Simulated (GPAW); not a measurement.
Wanted: an ASE script for a GPAW 26.7.0 run.

```
Task                      : band structure
Functional                : r2SCAN
Potentials or basis       : GPAW PAW data sets (gpaw-data 1.2.1)
Cutoff                    : 600 eV
Basis                     : pw
k mesh                    : 6 × 6 × 3
Occupations               : fermi-dirac, width 0.05 eV
Spin                      : spin-orbit coupling, no magnetisation
Maxiter                   : 150
Band path                 : GMKGALHA,LM,KH
Band points               : 80
spin axis theta (degrees) : 54.7
spin axis phi (degrees)   : 45
Soc after scf             : second variation without the xc potential
```

The structure of GaP lies in POSCAR:

```
GaP
1.0
    3.8417188846      0.0000000000      0.0000000000
   -1.9208594423      3.3270261483      0.0000000000
    0.0000000000      0.0000000000      6.3329327300
Ga P
2 2
Direct
    0.3333333333      0.6666666667      0.0000544900
    0.6666666667      0.3333333333      0.5000544900
    0.3333333333      0.6666666667      0.3739455100
    0.6666666667      0.3333333333      0.8739455100
```

Measurements of this composition are mostly on another form, of space group No. 216.

The input as run:

run.py

```python
import numpy as np
from ase.dft.bandgap import bandgap
from ase.io import read, write
from ase.units import GPa
from gpaw import GPAW, PW
from gpaw.spinorbit import soc_eigenstates

atoms = read('POSCAR')

calc = GPAW(mode=PW(600),
            xc='MGGA_X_R2SCAN+MGGA_C_R2SCAN',
            kpts={'size': (6, 6, 3), 'gamma': True},
            occupations={'name': 'fermi-dirac', 'width': 0.05},
            nbands=18,
            convergence={'density': 1e-05, 'energy': 1e-05},
            maxiter=150,
            txt='gpaw.txt')
atoms.calc = calc
energy = atoms.get_potential_energy()
forces = atoms.get_forces()
stress = atoms.get_stress()
calc.write('gs.gpw')
write('result.traj', atoms)
print(f'Energy: {energy:.6f} eV')
print('Forces (eV/A):')
print(forces.round(4))
print('Stress (GPa):', (stress / GPa).round(3))
print('Fermi level:', round(calc.get_fermi_level(), 4), 'eV')
print(f'Gap: {bandgap(calc)[0]:.4f} eV, direct: {bandgap(calc, direct=True)[0]:.4f} eV')

path = atoms.cell.bandpath('GMKGALHA,LM,KH', npoints=80, eps=1e-4)
bs_calc = calc.fixed_density(kpts=path, symmetry='off', nbands=33,
                             convergence={'bands': 'CBM+6.0', 'eigenstates': 1e-6}, txt='bands.txt')
bs = bs_calc.band_structure()
bs.write('bs.json')
print(f'Gap on the path: {bandgap(bs_calc)[0]:.4f} eV')

soc = soc_eigenstates(bs_calc, theta=54.7, phi=45, ignore_xc_potential=True)
np.savetxt('soc_bands.dat', soc.eigenvalues(), fmt='%.4f')
mesh = soc_eigenstates('gs.gpw', theta=54.7, phi=45, ignore_xc_potential=True)
np.savetxt('soc_mesh.dat', mesh.eigenvalues(), fmt='%.4f')
print('Fermi level with spin-orbit coupling:', round(mesh.fermi_level, 4), 'eV')
```

Potentials or basis: GPAW PAW data sets (gpaw-data 1.2.1), pw.

The run is started by

```console
$ OMP_NUM_THREADS=1 python run.py
```

It gave:

```
Pressure                : 1.5 GPa
Largest force           : 0.010 eV/Å
Band gap on the k mesh  : 1.75 eV, direct
Band gap along the path : 1.75 eV, direct
```

Caveat: spin-orbit coupling was added after a scalar SCF, so levels and gaps hold it while energy, forces, pressure and moments don't; this program's spin-orbit splittings come out too wide for heavy elements; the PAW data sets were made with another functional, which shifts forces and pressure a little.

It took 3.2 min on 1 thread of Arm Neoverse V2, on a shared host, peak memory 0.45 GiB.
